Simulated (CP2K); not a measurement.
Here is a CP2K 2026.2 calculation.

Contents of hfc_scf.inp:

```
&GLOBAL
  PROJECT hfc_scf
  RUN_TYPE ENERGY_FORCE
  PRINT_LEVEL LOW
&END GLOBAL
&FORCE_EVAL
  METHOD QS
  STRESS_TENSOR ANALYTICAL
  &DFT
    BASIS_SET_FILE_NAME BASIS_MOLOPT_UZH
    POTENTIAL_FILE_NAME POTENTIAL_UZH
    &MGRID
      CUTOFF 450
      REL_CUTOFF 60
      NGRIDS 5
    &END MGRID
    &QS
      METHOD GPW
      EPS_DEFAULT 1.0E-9
    &END QS
    &KPOINTS
      SCHEME MONKHORST-PACK 10 10 10
      GAMMA_CENTERED T
      SYMMETRY T
      SYMMETRY_BACKEND SPGLIB
    &END KPOINTS
    &SCF
      SCF_GUESS ATOMIC
      EPS_SCF 1.0E-6
      MAX_SCF 100
      ADDED_MOS 13
      CHOLESKY OFF
      EPS_EIGVAL 1.0E-7
      &DIAGONALIZATION ON
        ALGORITHM STANDARD
      &END DIAGONALIZATION
      &MIXING ON
        METHOD BROYDEN_MIXING
        ALPHA 0.4
        BETA 1.5
        NBUFFER 8
      &END MIXING
      &SMEAR ON
        METHOD FERMI_DIRAC
        ELECTRONIC_TEMPERATURE [K] 580.226
      &END SMEAR
    &END SCF
    &XC
      &XC_FUNCTIONAL
        &GGA_X_PBE_SOL
        &END GGA_X_PBE_SOL
        &GGA_C_PBE_SOL
        &END GGA_C_PBE_SOL
      &END XC_FUNCTIONAL
      &VDW_POTENTIAL
        POTENTIAL_TYPE PAIR_POTENTIAL
        &PAIR_POTENTIAL
          TYPE DFTD3
          REFERENCE_FUNCTIONAL PBEsol
          PARAMETER_FILE_NAME dftd3.dat
          R_CUTOFF 20
        &END PAIR_POTENTIAL
      &END VDW_POTENTIAL
    &END XC
    &PRINT
      &KPOINTS ON
      &END KPOINTS
      &MULLIKEN ON
      &END MULLIKEN
      &MO ON
        ENERGIES T
        OCCUPATION_NUMBERS T
        &EACH
          QS_SCF 0
        &END EACH
        ADD_LAST NUMERIC
      &END MO
      &LOWDIN ON
      &END LOWDIN
      &HIRSHFELD ON
        SHAPE_FUNCTION DENSITY
      &END HIRSHFELD
    &END PRINT
  &END DFT
  &SUBSYS
    &CELL
      ABC 3.2880465325 3.2880465326 3.2880465325
      ALPHA_BETA_GAMMA 59.9999999998 59.9999999990 59.9999999995
      PERIODIC XYZ
    &END CELL
    &COORD
      SCALED
      Hf  0.5000000000 0.5000000000 0.5000000000
      C   0.0000000000 0.0000000000 0.0000000000
    &END COORD
    &KIND Hf
      BASIS_SET TZVP-MOLOPT-PBE-GTH-q12
      POTENTIAL GTH-PBE-q12
    &END KIND
    &KIND C
      BASIS_SET TZVP-MOLOPT-PBE-GTH-q4
      POTENTIAL GTH-PBE-q4
    &END KIND
    &PRINT
      &ATOMIC_COORDINATES ON
      &END ATOMIC_COORDINATES
      &CELL ON
      &END CELL
    &END PRINT
  &END SUBSYS
  &PRINT
    &FORCES ON
    &END FORCES
    &STRESS_TENSOR ON
    &END STRESS_TENSOR
  &END PRINT
&END FORCE_EVAL
```

Potentials or basis: POTENTIAL_UZH Hf GTH-PBE-q12, C GTH-PBE-q4; TZVP-MOLOPT-PBE-GTH basis.

Launch:

```sh
$ OMP_NUM_THREADS=1 cp2k.psmp -i hfc_scf.inp -o hfc_scf.out
```

**Question.** Estimate the Hirshfeld charges.

**Answer.** Hf +0.31; C -0.31 e.

**Question.** Estimate the Mulliken charges.

**Answer.** Hf +0.19; C -0.19 e.

**Question.** Estimate the band gap on the k mesh.

**Answer.** None (metal or under the smearing width).

**Question.** What does it give for the pressure?

**Answer.** -9.8 GPa.

Caveat: the potentials were made for another functional, which shifts forces and pressure; the basis of atomic orbitals isn't converged, which shifts pressures, moduli and gaps; pairwise dispersion overbinds metals, which lowers pressure and volume. Spin-orbit coupling is left out, which matters for the levels of Hf.

Run time: the PBEsol+D3 single point behind this (2 atoms in its input) needed 76 s on one thread of Arm Neoverse V1. The host was shared with other jobs.
